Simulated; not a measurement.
Li2Se: changing the functional

```cif
data_structure
_symmetry_space_group_name_H-M 'P 1'
_symmetry_Int_Tables_number 1
_cell_length_a 4.2462
_cell_length_b 4.2462
_cell_length_c 4.2462
_cell_angle_alpha 60.000
_cell_angle_beta 60.000
_cell_angle_gamma 60.000
_cell_volume 54.14
loop_
_atom_site_label
_atom_site_type_symbol
_atom_site_fract_x
_atom_site_fract_y
_atom_site_fract_z
_atom_site_occupancy
Se1 Se 0.00000 0.00000 0.00000 1
Li1 Li 0.75000 0.75000 0.75000 1
Li2 Li 0.25000 0.25000 0.25000 1
```

Kept alike: task band structure; k mesh 8 × 8 × 8; occupations fermi-dirac, width 0.05 eV; no spin polarisation. Program: an electronic-structure code, all-electron LAPW, scalar-relativistic. The mesh is that of the run's cell of 3 atoms. No spin-orbit coupling.

```csv
functional,band gap (eV),pressure (GPa)
LDA,2.813,-2.57
PBE,2.980,0.03
PBEsol,2.841,-1.00
```

Pressure is positive in compression. Spin-orbit coupling, left out here, moves the band edges of heavy atoms and can close or invert small gaps. Gaps are the smaller of the mesh's and the band path's.

Problem. What does the functional change here?

Solution. The band gap runs from 2.813 (LDA) to 2.980 eV (PBE). From PBE: LDA -0.167; PBEsol -0.139. The pressure runs from -2.57 (LDA) to 0.03 GPa (PBE). From PBE: LDA -2.60; PBEsol -1.03.

Wall-clock times with 3 atoms in the input: PBEsol band structure, 2.8 s; PBE band structure, 3.2 s; LDA band structure, 3.8 s. They ran on 2 threads of Intel Xeon Platinum 8375C (Ice Lake). This isn't a like-for-like benchmark. The hosts were shared, so the times are rough. The program was a development build.
